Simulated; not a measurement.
## Relaxation of Ga₂Cu

Method: DFT PBEsol, scalar-relativistic, plane waves, PAW. (420 eV cutoff, 16×16×8 k-mesh, Gaussian smearing of 0.10 eV, no spin polarisation)

What was changed: shear of c along a, cell held, atoms relaxed: +9.0 %.

Input:

```yaml
crystal:
  lattice:
    - [2.8040580216, 0.0, 0.0]
    - [0.0, 2.8040580216, 0.0]
    - [0.5168309066, 0.0, 5.7425656288]
  atoms:
    - { symbol: Ga, position: [0.4620157814, 0.5, 0.2847022245] }
    - { symbol: Ga, position: [0.5379842186, 0.5, 0.7152977755] }
    - { symbol: Cu, position: [0.0, 0.0, 0.0] }
basis:
  ecutwfc: 420
kpoints:
  mp_grid: { grid: [16, 16, 8] }
hamiltonian:
  xc: pbesol
scf:
  occupations: { method: gaussian, width: 0.1 }
output:
  forces: true
  stress: true
  eigenvalues: true
relax:
  adjacent_minimum: "off"
  f_tol: 0.008
  max_steps: 40
```

F is the free energy.

Steps:

| step | F − F(1) (eV) | largest force component (eV/Å) |
| --- | --- | --- |
| 1 | 0.0000 | 0.066 |
| 2 | -0.0013 | 0.055 |
| 3 | -0.0036 | 0.003 |
| 4 | -0.0036 | 0.003 |

Relaxed structure:

```xyz
3
Lattice="2.8041 0.0000 0.0000 0.0000 2.8041 0.0000 0.5168 0.0000 5.7426" Properties=species:S:1:pos:R:3 pbc="T T T"
Ga    1.3952    1.4020    1.6430
Ga    1.9257    1.4020    4.0996
Cu    0.0000    0.0000    0.0000
```

The structure is monoclinic, space group P2/m (No. 10). Conventional cell: a = 2.804 Å, b = 2.804 Å, c = 5.766 Å, α = 90.00°, β = 95.14°, γ = 90.00°. Ga (site symmetry m) is surrounded by 5 Ga at 2.51 to 2.80 Å and 4 Cu at 2.57 to 2.58 Å. Cu (site symmetry 2/m) has 8 Ga at 2.57 to 2.58 Å and 4 Cu at 2.80 Å as nearest neighbours.

The run converged. The run took roughly 110 core-seconds.